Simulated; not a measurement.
Run times of several calculations on RbCa2Ta3O10

Cell: 16 atoms, space group P4/mmm, a = 3.857 Å, b = 3.857 Å, c = 15.044 Å, α = 90.00°, β = 90.00°, γ = 90.00°.

All runs are DFT with the program on 1 thread of AMD EPYC 9R45 (Zen 5) (x86_64; 16 cores open to the job, memory cap 2.5 GiB, no GPU), a shared host.

(1) Rank the runs by wall time, shortest first.
A. relaxation of the ions, PBE, 420 eV, 5×5×2 k-points, smearing 0.02 eV
B. single point, PBE, 420 eV, 5×5×2 k-points, smearing 0.02 eV
C. single point at relaxed positions, r2SCAN, 500 eV, 5×5×2 k-points, smearing 0.02 eV

## Answers

(1) B (8.8 s, 0.68 GiB), C (16 s, 1.1 GiB), A (25 s, 0.67 GiB).
